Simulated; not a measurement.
HfCo: enthalpy against pressure

HfCo, Pm-3m, a = 3.110 Å. The structure is a COD entry; whether it is the stable form wasn't checked. The program: PBEsol, PAW, 420 eV, Γ-centred 14×14×14 mesh on 2 atoms, Gaussian smearing 0.10 eV; no spin polarisation. Cell and atoms are relaxed at each pressure, and no other structure is tried, so the rows at high pressure may lie past a change of phase. y is the enthalpy over the state at zero pressure; there V0 = 15.040 Å³/atom. The pressures are the targets, met within 0.07 GPa.

```
P (GPa) y (eV/atom)
   -1.0      -0.0941
    0.0       0.0000
    1.0       0.0936
    4.0       0.3715
   12.0            ?
   25.0       2.2118
   50.0       4.2243
   90.0       7.1738
```

Question: Fit y = c1 P + c2 P² + c3 P³ to the other rows, say what c1 and c2 mean, and predict the missing value.

Answer: Least squares on the rows shown. y = 0.093319 P − 0.00020869 P² + 6.3858×10⁻⁷ P³. Since dH/dP = V, c1 is V0: 0.093319 eV/GPa × 160.2 = 14.950 Å³ against 15.040; c2 = −V0/(2B0) gives B0 = 224 GPa, where a Birch–Murnaghan fit to the volumes of the same runs (not shown) gives 179 GPa: a cubic over this range folds the higher terms into c2. At P = 12.0 the fit asked for gives 1.0909 eV/atom. The run gave 1.0924 eV/atom, so the fit is 0.0015 eV/atom too low, within twice the rms miss on the fitted rows (0.0008 eV/atom).

Spin polarisation was left out, and a magnetic state may lie lower. Spin–orbit coupling is left out, which can shift energies with elements as heavy as these.

Time and hardware: 8 of the runs behind this (inputs of 2 atoms) needed 6.6 to 15 s of wall time each (median 12 s), on 1 to 2 threads of Intel Xeon 6975P-C (Granite Rapids) or Intel Xeon Platinum 8488C (Sapphire Rapids). For example: PBEsol cell relaxation, 15 s on 2 threads. The hosts were shared, so the times are rough. The program was a development build.
